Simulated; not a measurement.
**Li₂Se: energy along a strain**

Li₂Se, Fm-3m, a = 6.005 Å (as given, not relaxed at this level: 0.0 GPa). The program: PBE, PAW, 420 eV, Γ-centred 8×8×8 mesh on 3 atoms, Gaussian smearing 0.05 eV; no spin polarisation. Cell vectors (Å): 0.000 3.002 3.002; 3.002 0.000 3.002; 3.002 3.002 0.000. The cell is strained by x per cent times the pattern (1 1 0 0 0 0) in the order xx yy zz yz xz xy (engineering shears), with fractional coordinates held. y is the free energy over the start, V0 = 18.045 Å³/atom.

| x (%) | y (meV/atom) |
| --- | --- |
| -4.00 | 16.60 |
| -3.00 | ? |
| -2.00 | 4.04 |
| -1.00 | 1.02 |
| 0.00 | 0.00 |
| 1.00 | 0.88 |
| 2.00 | 3.54 |
| 3.00 | 7.89 |
| 3.50 | 10.66 |
| 4.00 | 13.82 |

Q: Fit y = c1 x + c2 x² + c3 x³ to the other rows, get the stiffness along the pattern, and predict the missing energy.

A: Least squares on the rows shown. y = −0.052659 x + 0.95024 x² − 0.018464 x³. The clamped-ion stiffness p·C·p = 2 × 9.502 eV × 160.2 / 18.045 Å³ = 169 GPa; c1 is there for the stress left in the start, which by itself gives a slope of -0.05 meV/atom per %. At x = -3.00 the fit asked for gives 9.21 meV/atom. The run gave 9.19 meV/atom, so the fit is 0.02 meV/atom too high, a small miss on the scale of the series.

Cost: 10 of the runs behind this (PBE single point; inputs of 3 atoms) took 1.6 to 4 s of wall time each (median 3.4 s), on one thread of Arm Neoverse V1 (where recorded). Launch command of the longest: `dft run input.yaml --threads 1 --pin off --max-ram 1228MiB --backend cpu --events-out ev --progress --plain --runs-dir out`. Some hosts were shared with other jobs. The program was a development build.
